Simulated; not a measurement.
## How much does the functional matter for the cell of Sr2Bi?

The starting cell is an entry of the Crystallography Open Database (1985):

```xyz
6
Lattice="-2.5050 2.5050 8.8400 2.5050 -2.5050 8.8400 2.5050 2.5050 -8.8400" Properties=species:S:1:pos:R:3 pbc="T T T"
Sr    0.0000    2.5050    0.0000
Sr    2.5050    0.0000    0.0000
Sr    0.0000    0.0000    5.8167
Sr    0.0000    0.0000   11.8633
Bi    0.0000    0.0000    2.4398
Bi    0.0000    0.0000   15.2402
```

Atoms and cell were relaxed at zero pressure with plane-wave PAW DFT (one set of PAW datasets, made under PBE, for all functionals; 420 eV; 8×8×8 Γ-centred mesh, fermi-dirac occupations of width 0.100 eV; no spin polarisation, no spin-orbit coupling, no dispersion correction), keeping the symmetry (I4/mmm, No. 139).

Question: Which functional gives the smallest cell, and how wide is the spread?

Answer: The relaxed conventional cells:

```tsv
functional	a (Å)	c (Å)	volume (Å³/atom)	formation energy (eV/atom)
LDA	4.951	17.680	36.12	-0.848
PBEsol	5.036	17.901	37.84	-0.800
PBE	5.143	18.146	40.00	-0.769
the entry	5.010	17.680	36.98	–
```

LDA gives the smallest volume and PBE the largest, 10.7 % more, the usual order, since LDA overbinds and PBE's gradient terms loosen the lattice. Against the entry's volume: LDA -2.3 %, PBEsol +2.3 %, PBE +8.2 %; PBEsol and LDA come about as near. The formation energies span 0.08 eV an atom, lowest under LDA.

Caveats: each relaxation keeps the start's symmetry, so a distorted cell may lie lower; computed cells are at 0 K with fixed nuclei, while the entry holds thermal expansion, often some tenths of a per cent in volume and more in soft crystals; no spin-orbit coupling, which moves formation energies of heavy elements; formation energies are at zero smearing against the elements' usual phases under the same functional, gases as free molecules, uncorrected.

Timing: 4 timed runs behind this (inputs of 6 atoms) took 49 to 58 s of wall time each, on 2 threads of Intel Xeon Platinum 8488C (Sapphire Rapids). Launch command: `dft run input.yaml --threads 2 --pin off --max-ram 5632MiB --backend cpu --events-out ev --progress --plain --runs-dir out`. The hosts were shared with other jobs. The program was a development build.
